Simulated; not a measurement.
## AlCu: what symmetry allows forces and stress to be

```
CELL_PARAMETERS angstrom
3.11468 -0.05995 0.05995
-0.05995 3.11468 0.05995
0.05995 0.05995 3.11468
ATOMIC_POSITIONS crystal
Al 0.99422 0.99422 0.00578
Cu 0.50578 0.50578 0.49422
```

Theory: DFT PBEsol, scalar-relativistic, plane waves, PAW.

Cutoff 420 eV; k points 12×12×12 on the computed 2-atom cell (Γ-centred); Gaussian smearing, width 0.10 eV; no spin polarisation.

This distorted cell has space group R3m, with 6 operations.

Without a calculation: in which directions can each atom feel a force?

A force must be left unchanged by every operation that keeps its atom in place, so it lies in the space that those operations leave fixed. Atoms that the group maps onto each other feel forces of one size.
```json
{"atom": "Al1", "site symmetry": "3m", "operations at the site": "6", "equivalent to atom": "1", "allowed force (Cartesian)": "along (0.58, 0.58, -0.58)"}
{"atom": "Cu2", "site symmetry": "3m", "operations at the site": "6", "equivalent to atom": "2", "allowed force (Cartesian)": "along (0.58, 0.58, -0.58)"}
```

That leaves 2 independent force components of 6, tied by 1 condition that the forces sum to zero, so 1 remains. A relaxation in this cell that keeps the symmetry moves the atoms in these directions alone.

And the stress tensor?

It must be invariant under the point group, which leaves 2 independent components: xx = yy, xx = zz, yy = zz, yz = xz. Further linear relations between components hold in this frame.

Do the computed values obey this?

Yes. Forces (eV/Å):
```
Al1  0.123  0.123 -0.123
Cu2 -0.123 -0.123  0.123
```

Stress (GPa, compression positive, xx yy zz yz xz xy): -13.17 -13.17 -13.17 -0.81 -0.81 0.81. The program imposes the same operations on density, forces and stress, so this confirms the analysis and is no independent test of the calculation.

Time and hardware: the PBEsol single point behind this (2 atoms in its input) took 5.9 s on one thread (processor not recorded). The program was a development build.
